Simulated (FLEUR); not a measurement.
# BeTe: equation of state with r2SCAN

BeTe:

```
CELL_PARAMETERS angstrom
0.00000 2.77000 2.77000
2.77000 0.00000 2.77000
2.77000 2.77000 0.00000
ATOMIC_POSITIONS crystal
Te 0.75000 0.75000 0.75000
Be 0.00000 0.00000 0.00000
```

- Program: FLEUR MaX-R8.1 (later development tree)
- Task: equation of state
- Functional: r2SCAN
- Potentials or basis: all-electron
- Basis: FLAPW
- Kmax: 4.21 1/bohr
- k mesh: 8 × 8 × 8
- Occupations: fermi-dirac, width 0.05 eV
- Spin: no spin polarisation
- Gmax: 13.1 1/bohr
- Muffin-tin radii: Te 2.36, Be 1.71 bohr
- lmax: Te 10, Be 8
- lnonsphr: Te 10, Be 8
- Local orbitals a species: Te 6, Be 3

```yaml
Equilibrium_volume: "22.64 Å³/atom (rough: see the caveat)"
Bulk_modulus: 60 GPa (rough)
```

Energy against volume, from the lowest point:
```tsv
volume (Å³/atom)	energy (meV/atom)
19.979	71.27
20.404	48.61
21.254	17.41
22.104	2.36
22.529	0.00
```

Caveat: the minimum lies near or beyond the end of the volumes run; the meta-GGA is that of a development version, with a GGA for the radial functions and cores and without core tails. The run has no spin-orbit coupling, so splittings on Te are missing.
